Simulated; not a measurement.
# SnTe: stiffness from a series of strains

```yaml
crystal:
  lattice:
    - [0.00000, 3.15650, 3.15650]
    - [3.15650, 0.00000, 3.15650]
    - [3.15650, 3.15650, 0.00000]
  atoms:
    - { symbol: Sn, position: [0.00000, 0.00000, 0.00000] }
    - { symbol: Te, position: [0.50000, 0.50000, 0.50000] }
```

Atom numbers follow the list: Sn1, Te2.

The conventional cell has a = 6.313 Å, b = 6.313 Å, c = 6.313 Å, α = 90.00°, β = 90.00°, γ = 90.00°. Sn (atom 1) is surrounded by 6 Te at 3.16 Å. Te (atom 2) is surrounded by 6 Sn at 3.16 Å.

The cell is COD entry 9008726, as deposited and not checked against the literature; nothing was relaxed.

Spin–orbit coupling is left out, though it moves levels of the heavy atoms by tenths of an eV or more.

These are results of DFT, PBE, all-electron LAPW, scalar-relativistic, not measurements.

Settings: a Γ-centred 11×11×11 k mesh, Fermi–Dirac smearing of 0.08 eV, basis error target 0.25 meV/atom, no spin polarisation.

The strain is applied along the Cartesian axes of the cell as listed (the other components stay zero). Fractional coordinates are held (clamped ions).

σ is the change of stress from the unstrained cell, whose pressure is 2.03 GPa (positive in compression); in σ tension is positive, so slopes are stress–strain coefficients at that pressure.

Only quantities that a quadratic follows smoothly over the whole series are listed; rougher ones are left out.

```
    εzz  σzz (GPa)  σxx (GPa)
-0.0300      -4.96      -0.12
-0.0200      -3.12      -0.08
 0.0000       0.00       0.00
 0.0100       1.31       0.05
 0.0200       2.46       0.10
 0.0300       3.47       0.15
```

Task: Fit the series and read off the stiffness at zero strain.

Result: Least-squares fits y = p0 + p1 x + p2 x² to the rows give σzz (GPa): p1 = 140, p2 = -820; σxx (GPa): p1 = 4.5, p2 = 15. So C11 = 140 GPa and C12 = 5 GPa, which gives B = (C11 + 2 C12)/3 = 50 GPa.

Task: One run, at εzz = -0.0100, is withheld. Predict its row.

Result: The fits give -1.49, -0.04; the run gave -1.47, -0.04.

Time and hardware: 7 timed runs behind this (inputs of 2 atoms) took 46 to 50 s of wall time each (median 47 s), on one thread of Arm Neoverse V1 or Intel Xeon Platinum 8259CL (Skylake/Cascade Lake). Launch command of the longest: `dft run input.yaml --threads 1 --pin off --max-ram 3072MiB --backend cpu --events-out ev --progress --plain --runs-dir out`. The hosts were shared, so the times are rough. The program was a development build.
